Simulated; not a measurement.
# CaTl3: what symmetry allows forces and stress to be

```yaml
crystal:
  lattice:
    - [4.84769, 0.00000, 0.00000]
    - [0.00000, 4.41623, 0.00000]
    - [0.00000, 0.00000, 4.84769]
  atoms:
    - { symbol: Ca, position: [0.00000, 0.00217, 0.00000] }
    - { symbol: Tl, position: [0.00000, 0.50944, 0.50000] }
    - { symbol: Tl, position: [0.50000, 0.97894, 0.50000] }
    - { symbol: Tl, position: [0.50000, 0.50944, 0.00000] }
```

These are results of DFT PBEsol, scalar-relativistic, plane waves, PAW, not measurements.

Plane waves to 420 eV, a k mesh through Γ of 8×8×8 on the computed 4-atom cell and Gaussian smearing (0.10 eV); no spin polarisation.

This distorted cell has space group P4mm, with 8 operations.

Problem. Without a calculation: in which directions can each atom feel a force?

Solution. A force must be left unchanged by every operation that keeps its atom in place, so it lies in the space that those operations leave fixed. Atoms that the group maps onto each other feel forces of one size.
| atom | site symmetry | operations at the site | equivalent to atom | allowed force (Cartesian) |
| --- | --- | --- | --- | --- |
| Ca1 | 4mm | 8 | 1 | along (0.00, 1.00, 0.00) |
| Tl2 | 2mm. | 4 | 2 | along (0.00, 1.00, 0.00) |
| Tl3 | 4mm | 8 | 3 | along (0.00, 1.00, 0.00) |
| Tl4 | 2mm. | 4 | 2 | along (0.00, 1.00, 0.00) |

That leaves 3 independent force components of 12, tied by 1 condition that the forces sum to zero, so 2 remain. A relaxation in this cell that keeps the symmetry moves the atoms in these directions alone.

Problem. And the stress tensor?

Solution. It must be invariant under the point group, which leaves 2 independent components: yz, xz, xy vanish; xx = zz.

Problem. Do the computed values obey this?

Solution. Yes. Forces (eV/Å):
```
Ca1  0.000  0.142  0.000
Tl2  0.000 -0.283  0.000
Tl3  0.000  0.425  0.000
Tl4  0.000 -0.283  0.000
```

Stress (GPa, compression positive, xx yy zz yz xz xy): 1.67 2.97 1.67 0.00 0.00 0.00. The program imposes the same operations on density, forces and stress, so this confirms the analysis and is no independent test of the calculation.

Spin–orbit coupling is left out, which can shift energies with elements as heavy as these.

Run time: the PBEsol single point behind this (4 atoms in its input) took 7.9 s of wall time on one thread (processor not recorded). The program was a development build.
